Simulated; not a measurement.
**CaS (Oldhamite): convergence with smearing width**

CaS (Oldhamite):

```xyz
2
Lattice="0.0000 2.8430 2.8430 2.8430 0.0000 2.8430 2.8430 2.8430 0.0000" Properties=species:S:1:pos:R:3 pbc="T T T"
Ca    0.0000    0.0000    0.0000
S     2.8430    2.8430    2.8430
```

* Program: an electronic-structure code
* Task: convergence study
* Functional: PBE
* Potentials or basis: PseudoDojo standard (PBE files)
* Cutoff: 925 eV (not typed: the program's choice for these potentials)
* k mesh: 7 × 7 × 7
* Occupations: cold, width 0.3 eV
* Spin: no spin polarisation

These are the settings of the first run; the series varies smearing width, with any setting tied to it.

Hardware: 2 threads of Arm Neoverse V1, on a shared host.

```tsv
smearing width	energy less the tightest run, at zero smearing (meV/atom)	SCF cycles	CPU time (s)	peak memory (GiB)
0.3 eV	0.00	7	2.2	0.3
0.2 eV	0.00	7	2.2	0.3
0.15 eV	0.00	7	2.2	0.3
0.1 eV	0.00	7	2.2	0.3
0.05 eV	0.00	7	2.3	0.3
0.025 eV	0.00	7	2.3	0.3
0.01 eV	0.00	7	2.3	0.3
0.005 eV	0.00	7	2.8	0.31
```

Against the tightest run, the energy stays within 1 meV/atom from 0.3 eV on. The tightest run that finished is the yardstick and may itself not be fully converged.
